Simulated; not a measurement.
The calculation used DFT PBE, scalar-relativistic, plane waves, PAW. All cells share a 420 eV cutoff and Γ-centred k meshes spaced at most about 0.3 Å⁻¹ (about 0.25 or finer for metals, 2π included). No spin polarisation in the final relaxations.

Temperature and zero-point effects are left out.

Two forms of Ti3AlN were relaxed alike.

A.

Space group Amm2 (No. 38). a = 2.719 Å, b = 8.981 Å, c = 5.884 Å, α = 90.00°, β = 90.00°, γ = 90.00°
```json
{"atom": "Ti", "site": "4d", "symmetry": "m..", "x": "0.0000", "y": "0.7316", "z": "0.7015"}
{"atom": "Ti", "site": "2a", "symmetry": "mm2", "x": "0.0000", "y": "0.0000", "z": "0.4710"}
{"atom": "Al", "site": "2a", "symmetry": "mm2", "x": "0.0000", "y": "0.0000", "z": "0.9300"}
{"atom": "N", "site": "2b", "symmetry": "mm2", "x": "0.5000", "y": "0.0000", "z": "0.1961"}
```

B.

Space group Cm (No. 8). a = 10.624 Å, b = 2.992 Å, c = 9.251 Å, α = 90.00°, β = 104.51°, γ = 90.00°
```
atom  site  symmetry       x       y       z
  Ti    2a         m  0.0729  0.5000  0.9633
  Ti    2a         m  0.4212  0.0000  0.4830
  Ti    2a         m  0.0304  0.0000  0.2265
  Ti    2a         m  0.3618  0.5000  0.7604
  Ti    2a         m  0.1807  0.5000  0.4883
  Ti    2a         m  0.3245  0.0000  0.0143
  Al    2a         m  0.2614  0.5000  0.2383
  Al    2a         m  0.1177  0.0000  0.7185
   N    2a         m  0.4496  0.5000  0.9924
   N    2a         m  0.2770  0.0000  0.6151
```

Problem. Which is lower in energy, and by how much?

Solution. B is lower, by 0.72 eV/atom. A has space group Amm2 (No. 38), 14.4 Å³/atom and no gap on its mesh; B has space group Cm (No. 8), 14.2 Å³/atom and no gap. Counting Al or Ti atoms around N (for each partner element, those within 1.25 times its shortest distance or 1.15 times the sum of covalent radii, where it is the nearest in units of that sum or under 1.3; a plus sign parts groups by distance over the sum of covalent radii; a slash parts the counts of unlike sites), A has N 2+6 and B has N 5+1/6. Both come from invented guesses. A third cell relaxed alike, in Pm-3m (a Materials Project cell), lies 106 meV/atom below the lower of the two.

Cells relaxed within their symmetry can be saddle points.

Timing: 3 of the runs behind this (PBE cell relaxation; inputs of 5 to 10 atoms) needed 8.1 s to 3.6 min of wall time each, on one thread of AMD EPYC 9R45 (Zen 5). Launch command: `dft run input.yaml --threads 1 --pin off --max-ram 2560MiB --backend cpu --events-out ev --progress --plain --runs-dir out`. The hosts were shared with other jobs. The program was a development build.
